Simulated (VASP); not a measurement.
Here is a VASP 6.6.1 calculation.

INCAR

```
  PREC = Accurate
  ENCUT = 600
  EDIFF = 1E-7
  ISMEAR = 0
  SIGMA = 0.03
  LREAL = F
  LASPH = T
  NELM = 80
  ALGO = Normal
  ISIF = 4
  LWAVE = F
  LCHARG = F
  METAGGA = R2SCAN
  LMIXTAU = T
  IBRION = 2
  NSW = 40
  EDIFFG = -0.01
```

The input KPOINTS:

```
regular mesh
0
Gamma
  9 9 5
```

POSCAR

```
InAs                                    
1.0
    4.3110378099     -0.0000000000      0.0000000000
   -2.1555189050      3.7334682600      0.0000000000
    0.0000000000     -0.0000000000      7.0859690095
  In              As            
     2     2
Direct
     0.6666666699999979    0.3333333300000021    0.5005696496105575
     0.3333333300000021    0.6666666699999979    0.0005696496105575
     0.6666666699999979    0.3333333300000021    0.8749303503894378
     0.3333333300000021    0.6666666699999979    0.3749303503894378
```

Potentials or basis: VASP PAW PBE potentials, release 64 (In_d, As).

Run with:

```bash
$ cat potpaw_PBE.64/In_d/POTCAR potpaw_PBE.64/As/POTCAR > POTCAR
$ mpirun -np 1 vasp_std > vasp.out
```

(1) Predict the band gap on the k mesh.

## Answers

(1) 0.13 eV, direct.

Caveat: the relaxation stopped at its first step, so nothing moved; spin-orbit coupling is left out, which moves the levels of the heavy elements.

Run time: the r2SCAN relaxation behind this (4 atoms in its input) took 4.1 min (wall time) on one MPI rank of Intel Xeon 6975P-C (Granite Rapids). The host was shared, so the time is rough.
